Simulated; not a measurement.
Crystal: Ag3Au.

```
Au Ag
1.0
     4.11109    0.00000    0.00000
     0.00000    4.11109    0.00000
     0.00000    0.00000    4.11109
Au Ag
1 3
Cartesian
  0.0000 0.0000 0.0000
  2.0555 2.0555 0.0000
  0.0000 2.0555 2.0555
  2.0555 0.0000 2.0555
```

The cell comes from a database or a generator and needn't be the stable form of this composition.

Base run:

```yaml
Program: an electronic-structure code
Functional: PBEsol
Potentials_or_basis: all-electron LAPW, scalar-relativistic
Cutoff: 240 eV
Density_cutoff: 961 eV
Basis_error_allowed: 0.001 eV/atom
k_mesh: 7 × 7 × 7
Occupations: fermi-dirac, width 0.05 eV
Spin: no spin polarisation
```

Its results: pressure -4.7 GPa.

Task: After a change of settings the same cell gave: pressure -0.2 GPa. Which change was it?
A. functional from PBEsol to r2SCAN; basis error allowed from 0.001 eV/atom to 0.002 eV/atom
B. basis error allowed from 0.001 eV/atom to 0.002 eV/atom
C. functional from PBEsol to LDA; basis error allowed from 0.001 eV/atom to 0.002 eV/atom

Result: A.

Not every run made on this cell is shown here.

Run times: 4 timed runs behind this (inputs of 4 atoms) needed 19 to 26 s of wall time each, on 2 threads of Arm Neoverse V1 or Intel Xeon Platinum 8259CL (Skylake/Cascade Lake). The hosts were shared, and the program was a development build.
